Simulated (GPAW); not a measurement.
Write an ASE script for GPAW 26.7.0 that does the following.

```
Task                : relaxation of cell and atoms
Functional          : PBE
Potentials or basis : GPAW PAW data sets (gpaw-data 1.2.1)
Cutoff              : 600 eV
Basis               : pw
k mesh              : 3 × 3 × 5
Occupations         : fermi-dirac, width 0.05 eV
Spin                : no spin polarisation
Maxiter             : 150
Optimizer           : BFGS
Fmax                : 0.02 eV/Å
Max steps           : 60
Convergence         : density=1e-05 forces=0.0001
```

Crystal: CaCl2.

```
Ca Cl
1.0
     6.40524    0.00000    0.00000
     0.00000    6.40524    0.00000
     0.00000    0.00000    4.18433
Ca Cl
2 4
Direct
  0.00000 0.00000 0.00000
  0.50000 0.50000 0.50000
  0.19680 0.80320 0.50000
  0.30320 0.30320 0.00000
  0.80320 0.19680 0.50000
  0.69680 0.69680 0.00000
```

The cell comes from a database or a generator and needn't be the stable form of this composition.

One way to write it, as run:

run.py

```python
from ase import Atoms
from ase.filters import FrechetCellFilter
from ase.io import write
from ase.optimize import BFGS
from gpaw import GPAW, PW

atoms = Atoms(['Ca', 'Ca', 'Cl', 'Cl', 'Cl', 'Cl'],
              cell=[[6.40523845, 0.0, 0.0],
                    [0.0, 6.40523845, 0.0],
                    [0.0, 0.0, 4.18432545]],
              scaled_positions=[[0.0, 0.0, 0.0],
                                [0.5, 0.5, 0.5],
                                [0.19679613, 0.80320387, 0.5],
                                [0.30320387, 0.30320387, 0.0],
                                [0.80320387, 0.19679613, 0.5],
                                [0.69679613, 0.69679613, 0.0]],
              pbc=True)

calc = GPAW(mode=PW(600),
            xc='PBE',
            kpts={'size': (3, 3, 5), 'gamma': True},
            occupations={'name': 'fermi-dirac', 'width': 0.05},
            nbands=40,
            convergence={'density': 1e-05, 'forces': 0.0001},
            maxiter=150,
            txt='gpaw.txt')
atoms.calc = calc
opt = BFGS(FrechetCellFilter(atoms), trajectory='relax.traj', logfile='-')
done = opt.run(fmax=0.02, steps=60)
calc.write('gs.gpw')
write('result.traj', atoms)
print('Converged:', done)
print('Cell:', atoms.cell.cellpar().round(4))
print('Volume:', round(atoms.get_volume(), 4))
print(atoms.get_scaled_positions().round(5))
```

Potentials or basis: GPAW PAW data sets (gpaw-data 1.2.1), pw.

The run is started by

```console
$ OMP_NUM_THREADS=1 python run.py
```

Results of the run:

* Relaxed volume: 29.16 Å³/atom
* Relaxed cell: a = 6.447 Å, b = 6.447 Å, c = 4.209 Å, α = 90.00°, β = 90.00°, γ = 90.00°
* Space group after relaxing (to 0.05 Å): P4_2/mnm (No. 136)
* Energy gained by relaxing: 1.4 meV/atom
* Ionic steps: 3
* Pressure after relaxing: 0.0 GPa
* Largest force after relaxing: 0.015 eV/Å
* Band gap on the k mesh: 5.33 eV, direct

Caveat: the real-space grid changes only in steps as the cell moves; an odd mesh through Γ misses points on the zone boundary, where band edges often lie.

It took 2.8 min on 1 thread of Arm Neoverse V1, with other jobs on the host, peak memory 0.31 GiB.
